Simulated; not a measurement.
What is wrong with this input? (TiSi)

Someone meant to compute TiSi with PBE, plane waves and PAW and wrote this input. Its settings were carried over from an input for a code that works in rydberg.

```yaml
crystal:
  lattice:
    - [3.798949, 0.0, 0.0]
    - [0.0, 1.806697, 2.139481]
    - [0.0, -1.806697, 2.139481]
  atoms:
    - { symbol: Ti, position: [0.0, 0.044836, 0.044836] }
    - { symbol: Si, position: [0.5, 0.556664, 0.556664] }
basis:
  ecutwfc: 60
kpoints:
  mp_grid: { grid: [12, 16, 16] }
hamiltonian:
  xc: pbe
scf:
  occupations: { method: gaussian, width: 0.1 }
  max_iter: 53
output:
  forces: true
  stress: true
  eigenvalues: true
```

Command:

```bash
dft run input.yaml --threads 1 --pin off --max-ram 2560MiB --backend cpu --events-out ev --progress --plain --runs-dir out
```

From the log (HF is the Harris–Foulkes energy, dr2 the density residual in eV):

```text
Crystal: 2 atoms, lattice volume = 29.369 Å³
Basis set: ecut = 60 eV, 29 PW (Γ), exchange–correlation on 20×16×16 points (8 copies of the dense FFT grid, shifted against one another)
Bands: 12, of which v1, the nominal top of the filled ones, is band 8 counted from 1 (7 counted from 0)
Symmetry: 4 space group operations
Space group: Amm2 (ITA 38), of the structure as read, at distance tolerance 3.1e-5 Å
k-points: 511 of 3072 (time reversal used)
Initial density: superposition of atomic densities, corrected by the library's trained network
SCF iter   1: HF=-3003.347263 eV  Δρ=6.95e-1  dr2=1.37e2
SCF iter   2: HF=-2944.305938 eV  Δρ=4.51e-1  dr2=6.18e1
SCF iter   3: HF=-2896.962314 eV  Δρ=5.04e-2  dr2=7.49e-1
SCF iter   4: HF=-2897.160578 eV  Δρ=3.52e-2  dr2=9.92e-1
   ...
SCF iter   8: HF=-2896.886188 eV  Δρ=1.21e-4  dr2=3.36e-6
SCF iter   9: HF=-2896.886187 eV  Δρ=1.99e-5  dr2=1.03e-7
SCF iter  10: F=-2896.886187 eV  HF=-2896.886187 eV  Δρ=5.58e-6  dr2=7.40e-9
the search or the solves at the SCF's close seem to have found levels that the self-consistency loop had missed (the run counts 4). By its estimate they hold under 1e-12 electrons; where the run keeps them, the occupations were computed again with them
SCF 1 converged in 10 iterations: F = -2896.886187 eV  dr2 = 7.40e-9
SCF converged after 10 iterations
Free energy (F): -2896.886187 eV
E sigma→0 (E₀):  -2896.884238 eV
Entropy (-TS):   -0.003897 eV (-1.949 meV/atom)
Fermi energy:    18.218815 eV
--- Forces (eV/Å), atoms counted from 1 ---
  atom   1  Ti     0.00000000    -0.00000000    -0.18156046
  atom   2  Si    -0.00000000    -0.00000000     0.17703371
--- Stress (GPa, compression-positive) ---
      -49.789705       0.000000       0.000000
        0.000000     -97.887476      -0.000000
        0.000000      -0.000000    -138.894462
  P = ⅓ Tr σ = -95.5239 GPa (-955.239 kbar)
```

Problem. The run finished without an error. What is wrong all the same?

Solution. The fault is a cutoff meant in rydberg typed as eV. A bare number is read in eV; 1 Ry is 13.606 eV. The cure is a cutoff in eV, here the recommended one.

Fix (which also takes the iteration limit of the reference run):

```diff
 basis:
-  ecutwfc: 60
+  ecutwfc: 420
 scf:
-  max_iter: 53
```

With the mended input the run converges and gives a pressure of -0.10 GPa, a largest force of 0.039 eV/Å, no gap. The faulty run's energy lay 120 eV per atom higher.

The mended run took 22 s on 1 thread of Arm Neoverse V1 (shared host), peak memory 0.48 GiB.